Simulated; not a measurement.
## CdTe: which input changes reach the field gradients?

Cell: a Materials Project structure (computed, not necessarily an observed phase).

```yaml
crystal:
  lattice:
    - [4.63327, 0.00000, 0.00000]
    - [-2.31663, 4.01253, 0.00000]
    - [0.00000, 0.00000, 7.60243]
  atoms:
    - { symbol: Cd, position: [0.33333, 0.66667, 0.00036] }
    - { symbol: Cd, position: [0.66667, 0.33333, 0.50036] }
    - { symbol: Te, position: [0.33333, 0.66667, 0.37464] }
    - { symbol: Te, position: [0.66667, 0.33333, 0.87464] }
```

Atom numbers follow the list; atoms alike are taken as one site, whose name carries the number of the first.

Reference run. Method: Kohn–Sham DFT, PBE, plane waves and PAW, scalar-relativistic, 420 eV cutoff, Γ-centred 7×7×4 k-points, Fermi–Dirac smearing 0.02 eV.

It gives V_zz (10²¹ V/m²) Te 0.90 (η 0.00), among others. Each of these runs changes the input as listed (caps on SCF iterations aside):

A. kpoints.mp_grid.grid: [7, 7, 4] → [4, 4, 2]; hamiltonian.pseudopotentials: {kind: paw} → {kind: paw_fr}; magnetization: not typed → {noncollinear: true, spin_orbit: true}
B. basis.ecutwfc: not typed → 14.7 Ry; scf.mixing.algorithm: not typed → msr1; scf.mixing.beta: not typed → 0.9; scf.mixing.ndim: not typed → 8

Question: How does each run end, and how far do the gradients move?

Answer: 

```json
{"run": "A", "Te V_zz (η)": "2.39 (0.00)", "largest change of a gradient tensor, all atoms": "1.49", "note": "converged; mesh coarser than the reference's"}
{"run": "B", "Te V_zz (η)": "0.92 (0.00)", "largest change of a gradient tensor, all atoms": "0.24", "note": "converged; cutoff below the recommended one"}
```

Run A moves them most, on Te (V_zz from 0.90 to 2.39).

Run A changes kpoints.mp_grid.grid, hamiltonian.pseudopotentials, magnetization together, so the table can't tell their shares apart.

In run B the shift comes from basis.ecutwfc: the other keys steer the path to self-consistency or leave the density as it is.

On the reference run: Without spin–orbit coupling the gradients at and beside Te can be off by some per cent, at some sites by more. With a gap of 0.7 eV on this mesh, small gradients can still move by 0.1 × 10²¹ V/m² or more as the k-mesh gets denser.

Time and hardware: 3 timed runs behind this (inputs of 4 atoms) took 6.4 to 32 s of wall time each, on one thread of Arm Neoverse V2. Launch command: `dft run input.yaml --threads 1 --pin off --max-ram 3072MiB --backend cpu --events-out ev --progress --plain --runs-dir out`. The hosts were shared, so the times are rough. The program was a development build.
